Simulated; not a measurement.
## Ti$_{3}$O$_{2}$: pressure against volume

Ti$_{3}$O$_{2}$, R-3c, a = 5.208 Å, c = 14.970 Å. The structure is a Materials Project entry; whether it is the stable form wasn't checked. The program: PBE+U, PAW, 420 eV, Γ-centred 12×12×12 mesh on 10 atoms, Gaussian smearing 0.10 eV; U_eff Ti 4.00 eV; no spin polarisation. Shape and atoms are relaxed at each volume; pressure is positive in compression.

| V (Å³/atom) | P (GPa) |
| --- | --- |
| 10.313 | ? |
| 10.665 | 19.24 |
| 11.017 | 11.56 |
| 11.368 | 5.18 |
| 11.720 | -0.01 |
| 12.071 | -4.17 |
| 12.423 | -7.40 |
| 12.892 | -10.46 |

Problem. Take V0 = 11.720 Å³/atom, count pressures from its P0 = -0.01 GPa, fit the third-order Birch–Murnaghan form to the other rows, and predict the missing pressure.

Solution. With the Eulerian strain f = ½[(V0/V)^(2/3) − 1] and y = (P − P0)/[3f(1 + 2f)^(5/2)], the form is the line y = B0 + 1.5 B0 (B0′ − 4) f. Rows (f, y): 0.03245, 169.0; 0.02105, 165.3; 0.01027, 160.1; -0.00974, 149.5; -0.01905, 142.5; -0.03078, 132.7. Means f = 0.0007000, y = 153.18; Σ(Δf)² = 0.003004, ΣΔfΔy = 1.709; the slope is their ratio. y = 152.8 + 569.0 f GPa, so B0 = 152.8 GPa and B0′ = 4 + 2 × (569.0)/(3 × 152.8) = 6.48. At V = 10.313, f = 0.04450, y = 178.12 and P = 29.42 GPa. The run gave 28.39 GPa, so the fit is 1.03 GPa too high, 2.7 % of the span of the series, against an rms of 0.14 GPa on the fitted rows. The row lies outside the fitted range. The points of y bend away from a line: a fourth-order term fitted to them gives P = 28.31 GPa at this row's volume (the line 29.42, the run 28.39).

Spin polarisation was left out, and a magnetic state may lie lower.

Wall times with 10 atoms in the input, where recorded: PBE+U cell relaxation, 1.8 min; PBE+U fixed-volume relaxation (7 runs), 71 s to 2.1 min each. They ran on 2 threads of AMD EPYC 9R45 (Zen 5). Launch command: `dft run input.yaml --threads 2 --pin off --max-ram 5120MiB --backend cpu --events-out ev --progress --plain --runs-dir out`. The times give a sense of scale, and aren't a controlled comparison. The hosts were shared with other jobs. The program was a development build.
